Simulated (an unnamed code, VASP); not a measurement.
## CoO, level by level in two programs

```xyz
2
Lattice="-1.4772 1.4772 2.0642 1.4772 -1.4772 2.0642 1.4772 1.4772 -2.0642" Properties=species:S:1:pos:R:3 pbc="T T T"
Co    0.0000    0.0000    0.0000
O     0.0000    0.0000    2.0642
```

Single points on this cell with VASP 6.6.1 and the unnamed code. Each row is one pair of runs. Alike in all rows: spin: collinear, typed start; k mesh: 12 × 12 × 12; smearing: fermi-dirac, width 0.05 eV; the unnamed code's potentials, cutoff: unnamed-code PAW, 420 eV.

| level | VASP's potentials, cutoff | gap on the k mesh at the Fermi level (eV), VASP | gap on the k mesh at the Fermi level (eV), the unnamed code | pressure (GPa), VASP | pressure (GPa), the unnamed code | largest component of the traceless stress (GPa), VASP | largest component of the traceless stress (GPa), the unnamed code |
| --- | --- | --- | --- | --- | --- | --- | --- |
| PBEsol | VASP PAW PBE potentials, release 64 (Co, O), 520 eV | none | none | -0.1 | 0.8 | 0.39 | 0.38 |
| LDA | VASP PAW LDA potentials, release 64 (Co, O), 520 eV | none | none | -12.2 | -10.5 | 0.42 | 0.18 |
| PBE | VASP PAW PBE potentials, release 64 (Co, O), 520 eV | none | none | 9.7 | 10.6 | 0.58 | 0.48 |

Pressure (GPa): the two programs differ by at most 1.75; largest component of the traceless stress (GPa): the two programs differ by at most 0.231.

A gap of «none» marks a metal or a gap that the smearing closes.

Caveats: a cell with one magnetic atom can't hold antiferromagnetic order, which such compounds often take; semilocal functionals often make such compounds metallic where correlation or magnetic order opens a gap, which also shifts bond lengths; the PAW data sets were made with another functional, which shifts forces and pressure a little (VASP); the pressure holds a Pulay correction of +0.8 GPa for the finite cutoff (unnamed code); the PAW data sets come from PBE, with cores solved anew for the run's functional, which leaves a small shift of forces and pressure (unnamed code); the pressure holds a Pulay correction of +1.0 GPa for the finite cutoff (unnamed code).

Wall times: PBEsol single point in the unnamed code, 7.4 s on one thread; LDA single point in the unnamed code, 27 s on 2 threads; PBE single point in the unnamed code, 50 s on 2 threads. They ran on various AMD EPYC and Intel Xeon processors. Each time covers all that its run computed. The hosts were shared, so the times are rough. The unnamed code was a development build.
